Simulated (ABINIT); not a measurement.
TiSe:

```
Se Ti
1.0
     4.17836    0.00000    0.00000
     0.00000    4.17836    0.00000
     0.00000    0.00000    5.98442
Se Ti
2 2
Direct
  0.00000 0.50000 0.76056
  0.50000 0.00000 0.23944
  0.00000 0.00000 0.00000
  0.50000 0.50000 0.00000
```

The cell comes from a database or a generator and needn't be the stable form of this composition.

```yaml
Program: ABINIT 10.8.3 (patched build)
Task: relaxation of cell and atoms
Functional: PBEsol
Potentials_or_basis: JTH PAW PBE v2.0
Cutoff: 408 eV
k_mesh: 7 × 7 × 5
Occupations: fermi-dirac, width 0.05 eV
Spin: no spin polarisation
```

At the start: pressure -2.6 GPa; volume 26.12 Å³/atom.

Where does the relaxation end?

Over 15 steps the energy falls by 16.9 meV/atom and the volume is 22.63 Å³/atom (-13.3 %); space group P4/nmm (No. 129, to 0.05 Å).

Step by step:
```tsv
step	energy change (eV)	largest force (eV/Å)	pressure (GPa)	volume (Å³)
1	0.0000	0.3071	-2.62	104.48
2	-0.0136	0.1883	-1.98	103.65
3	-0.0293	0.1506	-0.07	101.30
4	-0.0297	0.1342	-0.14	101.32
5	-0.0337	0.0127	-0.53	100.80
6	-0.0364	0.0476	-0.55	99.77
7	-0.0382	0.0502	-0.28	98.53
8	-0.0393	0.0241	-0.02	97.83
9	-0.0407	0.0172	0.28	96.99
10	-0.0440	0.0842	0.75	95.39
11	-0.0497	0.1651	1.33	92.84
12	-0.0567	0.2113	1.61	90.41
13	-0.0645	0.1537	0.96	89.74
14	-0.0673	0.0427	0.10	90.55
15	-0.0676	0.0096	0.01	90.54
```

Final structure:
```
Se Ti
1.0
     4.13369    0.00000    0.00000
     0.00000    4.13369    0.00000
     0.00000    0.00000    5.29850
Se Ti
2 2
Direct
  0.00000 0.50000 0.73255
  0.50000 0.00000 0.26745
  0.00000 0.00000 0.00000
  0.50000 0.50000 0.00000
```

Caveat: the PAW data sets were made with another functional, which shifts forces and pressure a little; this functional lacks dispersion, which binds the layers, so the pressure and a relaxed spacing across them are unreliable.

Cost: the PBEsol cell relaxation behind this (4 atoms in its input) needed 15 min (wall time) on one thread of Arm Neoverse V2. Command: `abinit run.abi > log 2>&1`. The host was shared with other jobs.
